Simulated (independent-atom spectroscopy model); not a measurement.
# Electron backscattering and penetration of VAg₃O₄

Material: VAg₃O₄, density 6.039 g/cm³ (from a cell in the Crystallography Open Database). Monte Carlo simulation with 6000 electron tracks, free-atom Dirac elastic cross sections and the Joy-Luo stopping power; no straggling, secondaries or channelling.

Beam tilt 70° from the normal.

```
beam (keV)  backscatter coefficient  mean exit energy / beam energy  depth holding 99 % of tracks (nm)  median deposition depth (nm)  radius holding 90 % of exits (nm)
        15                     0.60                            0.82                                820                           210                                500
        30                     0.62                            0.83                               2600                           660                               1500
        50                     0.62                            0.84                               6000                          1500                               3600
```

Run: 2.0 s of CPU time on 1 thread of Intel(R) Xeon(R) Processor @ 2.60GHz (shared host), peak memory 0.87 GiB.
